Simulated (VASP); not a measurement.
# Assorted systems under 6 functionals: GW0, energies updated in G

VASP 6.6.1; each system has one starting cell and one k mesh. ENCUT: 300 to 600 eV. GW scheme: evGW0; Iterations: 4; Empty bands, in units of the plane waves under the response cutoff: 1.

LDA runs on LDA potentials, the others on PBE ones.

Quasiparticle gap on the mesh (eV):

| System | Space group | k mesh | LDA | PBE | PBEsol | HSE06 | PBE0 | r2SCAN |
|---|---|---|---|---|---|---|---|---|
| GaN | P6_3mc | 3 × 3 × 2 | 3.27 | 3.23 | 3.26 | 3.78 | 4.04 | 3.43 |
| CdF₂ | Fm-3m | 3 × 3 × 3 | 6.25 | 6.23 | 6.28 | 7.08 | 7.31 | 6.57 |
| SnS₂ | P-3m1 | 3 × 3 × 2 | 2.70 | 2.80 | 2.77 | 3.15 | 3.37 | 3.01 |
| PtS₂ | P-3m1 | 3 × 3 × 2 | 1.69 | 1.79 | 1.77 | 2.08 | 2.28 | 1.96 |
| KCl | Pm-3m | 4 × 4 × 4 | 7.76 | 7.87 | 7.84 | 8.26 | 8.42 | 8.17 |
| CsBr | Pm-3m | 3 × 3 × 3 | 6.84 | 6.98 | 6.93 | 7.32 | 7.54 | 7.20 |

HSE06 above PBE for every system; PBE0 above PBE for every system; r2SCAN above PBE for every system.

Gap of the starting point on the mesh (eV):

| System | Space group | k mesh | LDA | PBE | PBEsol | HSE06 | PBE0 | r2SCAN |
|---|---|---|---|---|---|---|---|---|
| GaN | P6_3mc | 3 × 3 × 2 | 1.95 | 1.94 | 1.89 | 3.36 | 4.13 | 2.34 |
| CdF₂ | Fm-3m | 3 × 3 × 3 | 3.01 | 3.28 | 3.12 | 5.43 | 6.19 | 3.97 |
| SnS₂ | P-3m1 | 3 × 3 × 2 | 1.72 | 1.89 | 1.80 | 2.84 | 3.60 | 2.22 |
| PtS₂ | P-3m1 | 3 × 3 × 2 | 1.10 | 1.19 | 1.14 | 1.82 | 2.59 | 1.34 |
| KCl | Pm-3m | 4 × 4 × 4 | 4.37 | 4.79 | 4.62 | 6.14 | 6.86 | 5.56 |
| CsBr | Pm-3m | 3 × 3 × 3 | 4.04 | 4.41 | 4.23 | 5.62 | 6.34 | 5.17 |

PBEsol below PBE for every system; HSE06 above PBE for every system; PBE0 above PBE for every system; r2SCAN above PBE for every system.

Limits: The gaps are those between levels on the mesh, so band edges that lie off it aren't seen; spin-orbit coupling is left out, which matters most with heavy elements; not each row is the stable structure of its compound or element; with meshes this small the screening of crystals with small gaps comes out far too strong, so their corrections aren't converged.

## Input for KCl under HSE06

INCAR.step1:
```
SYSTEM = KCl
PREC = Accurate
ENCUT = 300
ISMEAR = 0
SIGMA = 0.05
LASPH = .True.
LREAL = .False.
GGA = PE
ALGO = Normal
EDIFF = 1E-5
LWAVE = .True.
LCHARG = .False.
KPAR = 4
```

INCAR.step2:
```
SYSTEM = KCl
PREC = Accurate
ENCUT = 300
ISMEAR = 0
SIGMA = 0.05
LASPH = .True.
LREAL = .False.
GGA = PE
LHFCALC = .True.
HFSCREEN = 0.2
PRECFOCK = Fast
ALGO = All
EDIFF = 1E-8
NELM = 150
LWAVE = .True.
LCHARG = .False.
ISEARCH = 1
ISTART = 1
KPAR = 4
```

INCAR.step3, as INCAR.step2 but for:
```
- ALGO = All
- NELM = 150
- ISEARCH = 1
+ ALGO = Exact
+ NELM = 1
+ NBANDS = 196
+ LOPTICS = .True.
```

INCAR.step4, as INCAR.step3 but for:
```
- ALGO = Exact
- NELM = 1
- EDIFF = 1E-8
- LWAVE = .True.
- LOPTICS = .True.
+ ALGO = EVGW0
+ NBANDSGW = 16
+ ENCUTGW = 130
+ NOMEGA = 48
+ LWAVE = .False.
+ NELMGW = 4
```

KPOINTS:
```
k-points
0
Gamma
  4 4 4
```

POSCAR:
```
KCl
1.0
    3.8391960000      0.0000000000      0.0000000000
    0.0000000000      3.8391960000      0.0000000000
    0.0000000000      0.0000000000      3.8391960000
K Cl
1 1
Direct
    0.0000000000      0.0000000000      0.0000000000
    0.5000000000      0.5000000000      0.5000000000
```

Commands (each step's output is kept before the next begins):
```
cat potpaw_PBE.64/K_sv_GW/POTCAR potpaw_PBE.64/Cl_GW/POTCAR > POTCAR
cp INCAR.step1 INCAR
mpirun -np 4 vasp_std > vasp.out
cp INCAR.step2 INCAR
mpirun -np 4 vasp_std > vasp.out
cp INCAR.step3 INCAR
mpirun -np 4 vasp_std > vasp.out
cp INCAR.step4 INCAR
mpirun -np 4 vasp_std > vasp.out
```

Time and hardware: 36 timed runs behind this (inputs of 2 to 4 atoms) took 63 s to 9.5 min of wall time each (median 2.6 min), on 4 MPI ranks of various Intel Xeon processors. The hosts were shared with other jobs, which can slow a run.
